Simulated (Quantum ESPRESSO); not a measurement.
# TiRu (Pm-3m) in Quantum ESPRESSO: reference runs, part 2 of 2

Quantum ESPRESSO 7.5.

### Step 3. Single point, PBE (atoms moved at random, drawn with an rms of 0.05 Å)

Contents of pw.in:

```
&CONTROL
  calculation = 'scf'
  prefix = 'pwscf'
  outdir = './tmp'
  pseudo_dir = './pseudo'
  tprnfor = .true.
  tstress = .true.
  disk_io = 'nowf'
/
&SYSTEM
  ibrav = 0
  nat = 2
  ntyp = 2
  ecutwfc = 60
  ecutrho = 440
  nbnd = 21
  occupations = 'smearing'
  smearing = 'fd'
  degauss = 0.00367493
/
&ELECTRONS
  conv_thr = 4d-10
  electron_maxstep = 120
  mixing_beta = 0.5
/
ATOMIC_SPECIES
Ru   101.0700 Ru_ONCV_PBE-1.0.oncvpsp.upf
Ti    47.8670 ti_pbe_v1.4.uspp.F.UPF
CELL_PARAMETERS angstrom
   3.0670000000    0.0000000000    0.0000000000
   0.0000000000    3.0670000000    0.0000000000
   0.0000000000    0.0000000000    3.0670000000
ATOMIC_POSITIONS crystal
Ru    -0.0111970000    0.0172020000   -0.0018360000
Ti     0.4866120000    0.4864840000    0.5010470000
K_POINTS automatic
9 9 9 0 0 0
```

Potentials or basis: SSSP 1.3 efficiency PBE.

Launch:

```sh
$ OMP_NUM_THREADS=1 pw.x -in pw.in > pw.out
```

pw.out:

```text
This program is part of the open-source Quantum ESPRESSO suite
     for quantum simulation of materials; please cite
[... 6 lines left out ...]
     --------------------
     sticks:   dense  smooth     PW     G-vecs:    dense   smooth      PW
     Sum        1185     641    193                30551    12197    2103

     Using Slab Decomposition

     bravais-lattice index     =            0
     lattice parameter (alat)  =       5.7958  a.u.
     unit-cell volume          =     194.6874 (a.u.)^3
     number of atoms/cell      =            2
     number of atomic types    =            2
     number of electrons       =        28.00
     number of Kohn-Sham states=           21
     kinetic-energy cutoff     =      60.0000  Ry
     charge density cutoff     =     440.0000  Ry
     scf convergence threshold =      4.0E-10
     mixing beta               =       0.5000
     number of iterations used =            8  plain     mixing
     Exchange-correlation=  SLA  PW   PBX  PBC
                           (   1   4   3   4   0   0   0)

     celldm(1)=   5.795790  celldm(2)=   0.000000  celldm(3)=   0.000000
     celldm(4)=   0.000000  celldm(5)=   0.000000  celldm(6)=   0.000000

     crystal axes: (cart. coord. in units of alat)
               a(1) = (   1.000000   0.000000   0.000000 )
               a(2) = (   0.000000   1.000000   0.000000 )
               a(3) = (   0.000000   0.000000   1.000000 )

     reciprocal axes: (cart. coord. in units 2 pi/alat)
               b(1) = (  1.000000  0.000000  0.000000 )
               b(2) = (  0.000000  1.000000  0.000000 )
               b(3) = (  0.000000  0.000000  1.000000 )

     PseudoPot. # 1 for Ru read from file:
     Ru_ONCV_PBE-1.0.oncvpsp.upf
     Pseudo is Norm-conserving, Zval = 16.0
     Generated using ONCVPSP code by D. R. Hamann
     Using radial grid of 1458 points,  6 beta functions with:
                l(1) =   0
                l(2) =   0
                l(3) =   1
                l(4) =   1
                l(5) =   2
                l(6) =   2

     PseudoPot. # 2 for Ti read from file:
     ti_pbe_v1.4.uspp.F.UPF
     Pseudo is Ultrasoft + core correction, Zval = 12.0
     Generated by new atomic code, or converted to UPF format
     Using radial grid of  851 points,  6 beta functions with:
                l(1) =   0
                l(2) =   0
                l(3) =   1
                l(4) =   1
                l(5) =   2
                l(6) =   2
     Q(r) pseudized with  6 coefficients,  rinner =    1.000   1.000   1.000
                                                       1.000   1.000

     atomic species   valence    mass     pseudopotential
     Ru               16.00   101.07000     Ru( 1.00)
     Ti               12.00    47.86700     Ti( 1.00)

     No symmetry found

   Cartesian axes

     site n.     atom                  positions (alat units)
         1        Ru     tau(   1) = (  -0.0111970   0.0172020  -0.0018360  )
         2        Ti     tau(   2) = (   0.4866120   0.4864840   0.5010470  )

     number of k points=   365  Fermi-Dirac smearing, width (Ry)=  0.0037

     Number of k-points >= 100: set verbosity='high' to print them.

     Dense  grid:    30551 G-vectors     FFT dimensions: (  40,  40,  40)

     Smooth grid:    12197 G-vectors     FFT dimensions: (  30,  30,  30)

     Check: negative core charge=   -0.000004

     Initial potential from superposition of free atoms

     starting charge      26.9994, renormalised to      28.0000

     negative rho (up, down):  1.502E-03 0.000E+00
     Starting wfcs are   20 randomized atomic wfcs +    1 random wfcs

     Self-consistent Calculation

     iteration #  1     ecut=    60.00 Ry     beta= 0.50
     Davidson diagonalization with overlap
     ethr =  1.00E-02,  avg # of iterations =  3.2

     negative rho (up, down):  8.130E-04 0.000E+00

     total energy              =    -306.90268113 Ry
     estimated scf accuracy    <       1.88472614 Ry

     iteration #  2     ecut=    60.00 Ry     beta= 0.50
     Davidson diagonalization with overlap
     ethr =  6.73E-03,  avg # of iterations =  2.0

     negative rho (up, down):  1.146E-03 0.000E+00

     total energy              =    -307.50106470 Ry
     estimated scf accuracy    <       5.69432826 Ry

     iteration #  3     ecut=    60.00 Ry     beta= 0.50
     Davidson diagonalization with overlap
     ethr =  6.73E-03,  avg # of iterations =  1.9

     negative rho (up, down):  1.258E-03 0.000E+00

     total energy              =    -307.87290994 Ry
     estimated scf accuracy    <       0.31013782 Ry

     iteration #  4     ecut=    60.00 Ry     beta= 0.50
     Davidson diagonalization with overlap
     ethr =  1.11E-03,  avg # of iterations =  1.4

     negative rho (up, down):  1.150E-03 0.000E+00

     total energy              =    -307.90479918 Ry
     estimated scf accuracy    <       0.00307489 Ry

     iteration #  5     ecut=    60.00 Ry     beta= 0.50
     Davidson diagonalization with overlap
     ethr =  1.10E-05,  avg # of iterations =  4.5

     negative rho (up, down):  1.149E-03 0.000E+00

     total energy              =    -307.89734631 Ry
     estimated scf accuracy    <       0.04122942 Ry

     iteration #  6     ecut=    60.00 Ry     beta= 0.50
     Davidson diagonalization with overlap
     ethr =  1.10E-05,  avg # of iterations =  2.6

     negative rho (up, down):  1.137E-03 0.000E+00

     total energy              =    -307.90390558 Ry
     estimated scf accuracy    <       0.00623639 Ry

     iteration #  7     ecut=    60.00 Ry     beta= 0.50
     Davidson diagonalization with overlap
     ethr =  1.10E-05,  avg # of iterations =  1.0

     negative rho (up, down):  1.122E-03 0.000E+00

     total energy              =    -307.90391571 Ry
     estimated scf accuracy    <       0.00103120 Ry

     iteration #  8     ecut=    60.00 Ry     beta= 0.50
     Davidson diagonalization with overlap
     ethr =  3.68E-06,  avg # of iterations =  1.2

     negative rho (up, down):  1.121E-03 0.000E+00

     total energy              =    -307.90399584 Ry
     estimated scf accuracy    <       0.00000808 Ry

     iteration #  9     ecut=    60.00 Ry     beta= 0.50
     Davidson diagonalization with overlap
     ethr =  2.89E-08,  avg # of iterations =  1.5

     negative rho (up, down):  1.121E-03 0.000E+00

     total energy              =    -307.90399542 Ry
     estimated scf accuracy    <       0.00000313 Ry

     iteration # 10     ecut=    60.00 Ry     beta= 0.50
     Davidson diagonalization with overlap
     ethr =  1.12E-08,  avg # of iterations =  1.3

     negative rho (up, down):  1.120E-03 0.000E+00

     total energy              =    -307.90399586 Ry
     estimated scf accuracy    <       0.00000030 Ry

     iteration # 11     ecut=    60.00 Ry     beta= 0.50
     Davidson diagonalization with overlap
     ethr =  1.07E-09,  avg # of iterations =  1.3

     negative rho (up, down):  1.120E-03 0.000E+00

     total energy              =    -307.90399591 Ry
     estimated scf accuracy    <       0.00000004 Ry

     iteration # 12     ecut=    60.00 Ry     beta= 0.50
     Davidson diagonalization with overlap
     ethr =  1.39E-10,  avg # of iterations =  1.0

     negative rho (up, down):  1.120E-03 0.000E+00

     total energy              =    -307.90399591 Ry
     estimated scf accuracy    <          1.3E-09 Ry

     iteration # 13     ecut=    60.00 Ry     beta= 0.50
     Davidson diagonalization with overlap
     ethr =  4.66E-12,  avg # of iterations =  2.0

     negative rho (up, down):  1.120E-03 0.000E+00

     total energy              =    -307.90399591 Ry
     estimated scf accuracy    <          7.8E-10 Ry

     iteration # 14     ecut=    60.00 Ry     beta= 0.50
     Davidson diagonalization with overlap
     ethr =  2.80E-12,  avg # of iterations =  1.0

     negative rho (up, down):  1.120E-03 0.000E+00

     End of self-consistent calculation

     Number of k-points >= 100: set verbosity='high' to print the bands.

     the Fermi energy is    19.4952 ev

!    total energy              =    -307.90399591 Ry
     estimated scf accuracy    <          1.8E-11 Ry
     smearing contrib. (-TS)   =      -0.00019061 Ry
     internal energy E=F+TS    =    -307.90380530 Ry

     The total energy is F=E-TS. E is the sum of the following terms:
     one-electron contribution =     -72.82727038 Ry
     hartree contribution      =      51.69278013 Ry
     xc contribution           =     -37.95163825 Ry
     ewald contribution        =    -248.81767680 Ry

     convergence has been achieved in  14 iterations

     negative rho (up, down):  1.120E-03 0.000E+00

     Forces acting on atoms (cartesian axes, Ry/au):

     atom    1 type  1   force =    -0.00155185   -0.02173082    0.00204234
     atom    2 type  2   force =     0.00155185    0.02173082   -0.00204234

     Total force =     0.030945     Total SCF correction =     0.000002

     Computing stress (Cartesian axis) and pressure

     negative rho (up, down):  1.120E-03 0.000E+00
          total   stress  (Ry/bohr**3)                   (kbar)     P=       34.10
   0.00023759   0.00000173  -0.00000019           34.95        0.25       -0.03
   0.00000173   0.00022032  -0.00000227            0.25       32.41       -0.33
  -0.00000019  -0.00000227   0.00023753           -0.03       -0.33       34.94

=------------------------------------------------------------------------------=
   JOB DONE.
=------------------------------------------------------------------------------=
```

Results:

```
Free energy            : -4189.2473 eV
Pressure               : 3.4 GPa
Largest force          : 0.563 eV/Å
Band gap on the k mesh : none (metal or under the smearing width)
```

Forces on the atoms (eV/Å):
```
Ru  -0.040 -0.559  0.053
Ti   0.040  0.559 -0.053
```

Stress tensor (GPa, compression positive):
```
 3.50  0.03  0.00
 0.03  3.24 -0.03
 0.00 -0.03  3.49
```

Levels at points of the mesh, in eV from the Fermi level:
```tsv
k point	band 11	band 12	band 13	band 14	band 15	band 16	band 17	band 18
(0.00, 0.00, 0.00)	-4.90	-1.51	-1.46	-1.46	1.46	1.56	3.21	3.21
```
